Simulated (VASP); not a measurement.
# Cu3Pd: electric field gradients with PBE

Crystal: Cu3Pd.

```xyz
4
Lattice="3.6970 0.0000 0.0000 0.0000 3.6970 0.0000 0.0000 0.0000 3.6590" Properties=species:S:1:pos:R:3 pbc="T T T"
Cu    0.0000    1.8485    1.8295
Cu    1.8485    0.0000    1.8295
Cu    1.8485    1.8485    0.0000
Pd    0.0000    0.0000    0.0000
```

```yaml
Program: VASP 6.6.1
Task: electric field gradients
Functional: PBE
Potentials_or_basis: VASP PAW PBE potentials, release 64 (Cu, Pd)
Cutoff: 520 eV
k_mesh: 9 × 9 × 9
Occupations: fermi-dirac, width 0.08 eV
Spin: no spin polarisation
Dipole_correction: no
Further_INCAR_settings: ALGO = Fast; EDIFF = 1e-08; NBANDS = 30
```

```
Pressure               : 5.1 GPa
Band gap on the k mesh : none (metal or under the smearing width)
```

Stress tensor (GPa, compression positive):
```
4.89 0.00 0.00
0.00 4.89 0.00
0.00 0.00 5.44
```

Levels at points of the mesh, in eV from the Fermi level:
```tsv
k point	band 17	band 18	band 19	band 20	band 21	band 22	band 23	band 24	band 25	band 26
(0.00, 0.00, 0.00)	-0.87	-0.86	-0.47	-0.42	-0.42	2.03	2.03	2.24	8.22	8.27
```

Electric field gradients, principal values (V/Å²):
| atom | Vxx | Vyy | Vzz |
| --- | --- | --- | --- |
| 1 Cu | -13.027 | -13.604 | 26.631 |
| 2 Cu | -13.027 | -13.604 | 26.631 |
| 3 Cu | -12.917 | -12.917 | 25.833 |
| 4 Pd | 0.243 | 0.243 | -0.487 |

Run time: 90 s on 1 thread of Intel(R) Xeon(R) Platinum 8559C (Emerald Rapids), on a shared host, peak memory 0.22 GiB.
